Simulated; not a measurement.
# HgSe: convergence with scf exx energy threshold

Input of the first run (scf exx energy threshold 0.01); the others differ in this setting and in those tied to it:

The input input.yaml:

```yaml
crystal:
  lattice:
    - [0.0, 2.904612, 2.904612]
    - [2.904612, 0.0, 2.904612]
    - [2.904612, 2.904612, 0.0]
  atoms:
    - { symbol: Hg, position: [0.0, 0.0, 0.0] }
    - { symbol: Se, position: [0.5, 0.5, 0.5] }
hamiltonian:
  xc: hse06
  pseudopotentials: { kind: nc, accuracy: standard }
kpoints:
  mp_grid: { grid: [4, 4, 4] }
scf:
  occupations: { method: cold, width: 0.1 }
  exx: { energy_threshold: 0.01 }
output:
  forces: true
  stress: true
  eigenvalues: true
```

Potentials or basis: PseudoDojo standard (PBE files).

The run is started by

```sh
$ dft run input.yaml --threads 2 --pin off --max-ram 5632MiB --backend cpu --events-out ev --progress --plain --runs-dir out
```

Measurements of this composition are mostly on another form, of space group No. 216.

Hardware: 2 threads of Arm Neoverse V1, with other jobs on the host.

```csv
scf exx energy threshold,"energy less the tightest run, at zero smearing (meV/atom)",SCF cycles,CPU time (s),peak memory (GiB)
0.01,0.00,19,61,1.7
0.001,0.00,19,61,1.7
0.0001,0.00,19,60,1.7
1e-05,0.00,19,60,1.7
1e-06,0.00,20,61,1.7
1e-07,0.00,24,73,1.7
```

Against the tightest run, the energy stays within 1 meV/atom from 0.01 on. The tightest run that finished is the yardstick and may itself not be fully converged.

Caveat, for the tightest run too: the k mesh is coarse (spacing up to 0.47 Å⁻¹), so the values aren't converged, least of all with exact exchange. The run has no spin-orbit coupling, so splittings on Hg are missing.
